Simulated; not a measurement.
**AgAu: equation of state with LDA**

Crystal: AgAu.

```
CELL_PARAMETERS angstrom
2.93517 0.00000 0.00000
-1.46758 2.54193 0.00000
0.00000 0.00000 4.69691
ATOMIC_POSITIONS crystal
Au 0.66667 0.33333 0.00000
Ag 0.00000 0.00000 0.50000
```

The cell comes from a database or a generator and needn't be the stable form of this composition.

```
Program             : unnamed code
Task                : equation of state
Functional          : LDA
Potentials or basis : built-in PAW
Cutoff              : 420 eV
Density cutoff      : 1680 eV
k mesh              : 10 × 10 × 6
Occupations         : fermi-dirac, width 0.05 eV
Spin                : no spin polarisation
```

- Equilibrium volume: 16.32 Å³/atom (rough: see the caveat)
- Bulk modulus at fixed shape and positions: 160 GPa (rough)

Energy against volume, from the lowest point:
```tsv
volume (Å³/atom)	energy (meV/atom)
16.470	0.00
16.821	6.54
17.171	19.24
17.522	37.26
17.872	59.90
18.223	86.54
18.573	116.63
```

All runs of the series together: 58 s on 2 threads of Intel(R) Xeon(R) Processor @ 2.50GHz (Skylake/Cascade Lake), on a shared host.

Caveat: the minimum lies near or beyond the end of the volumes run; the cell was scaled at fixed shape and fractional positions, which overstates the stiffness of a crystal with free parameters, most of all of layers and chains. Spin-orbit coupling is left out, which matters for the levels of Au.
